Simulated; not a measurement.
**ZrS: what symmetry allows forces and stress to be**

```
Zr S
1.0
     3.75292    0.00000    0.00000
     0.00000    3.75292    0.00000
     0.00000    0.00000    6.29208
Zr S
2 2
Direct
  0.00000 0.50000 0.16900
  0.50000 0.00000 0.83100
  0.00000 0.50000 0.69784
  0.50000 0.00000 0.30216
```

Level of theory: DFT PBE, scalar-relativistic, plane waves, PAW.

Plane waves to 420 eV, a k mesh through Γ of 12×12×8 on the computed 4-atom cell and Gaussian smearing (0.10 eV); no spin polarisation.

This distorted cell has space group P4/nmm, with 16 operations.

Question: Without a calculation: in which directions can each atom feel a force?

Answer: A force must be left unchanged by every operation that keeps its atom in place, so it lies in the space that those operations leave fixed. Atoms that the group maps onto each other feel forces of one size.
```
atom site symmetry operations at the site equivalent to atom allowed force (Cartesian)
 Zr1            4mm                       8                   1   along (0.00, 0.00, 1.00)
 Zr2            4mm                       8                   1   along (0.00, 0.00, 1.00)
  S3            4mm                       8                   3   along (0.00, 0.00, 1.00)
  S4            4mm                       8                   3   along (0.00, 0.00, 1.00)
```

That leaves 2 independent force components of 12. A relaxation in this cell that keeps the symmetry moves the atoms in these directions alone.

Question: And the stress tensor?

Answer: It must be invariant under the point group, which leaves 2 independent components: yz, xz, xy vanish; xx = yy.

Question: Do the computed values obey this?

Answer: Yes. Forces (eV/Å):
```
Zr1  0.000  0.000 -0.096
Zr2  0.000  0.000  0.096
S3   0.000  0.000  0.838
S4   0.000  0.000 -0.838
```

Stress (GPa, compression positive, xx yy zz yz xz xy): -16.73 -16.73 -12.91 0.00 0.00 0.00. The program imposes the same operations on density, forces and stress, so this confirms the analysis and is no independent test of the calculation.

Timing: the PBE single point behind this (4 atoms in its input) needed 9.5 s (wall time) on one thread (processor not recorded). The program was a development build.
